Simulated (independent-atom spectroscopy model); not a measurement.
## HoMg: X-ray fluorescence

Material: HoMg, density 5.865 g/cm³ (from a cell in the Crystallography Open Database). Simulated primary fluorescence of a thick homogeneous sample (Sherman equation, xraylib cascade cross sections); no secondary enhancement or detector response. Only a fixed set of main lines is modelled (Kα, Kβ; from Sc Lℓ, Lη, Lα, Lβ1-4,6,15, Lγ1-3; from Gd Mα and Mβ, which are rough), and Siegbahn partners within 80 eV are merged at their weighted mean. Lines under 1 keV or 0.3 % are left out.

Conditions: 17.479 keV photons, incidence 90°, take-off 30° from the surface.

| energy (keV) | assignment | relative intensity | depth (μm) |
| --- | --- | --- | --- |
| 1.348 | Ho Mα1,2 | 1.3 | 0.43 |
| 5.943 | Ho Lℓ | 3.3 | 3.1 |
| 6.716 | Ho Lα1,2 | 100.0 | 4.0 |
| 6.790 | Ho Lη | 1.7 | 4.1 |
| 7.471 | Ho Lβ4 | 15.6 | 5.0 |
| 7.526 | Ho Lβ1 | 79.9 | 5.1 |
| 7.635 | Ho Lβ6 | 1.3 | 5.3 |
| 7.653 | Ho Lβ3 | 22.5 | 5.3 |
| 7.910 | Ho Lβ2,15 | 23.9 | 5.7 |
| 8.757 | Ho Lγ1 | 8.8 | 3.2 |
| 9.072 | Ho Lγ2,3 | 4.7 | 2.6 |

The depth is the 1/e sampling depth of each line in this geometry.

No peak is listed for Mg: its lines are not excited, lie outside the range or fall under the cut.
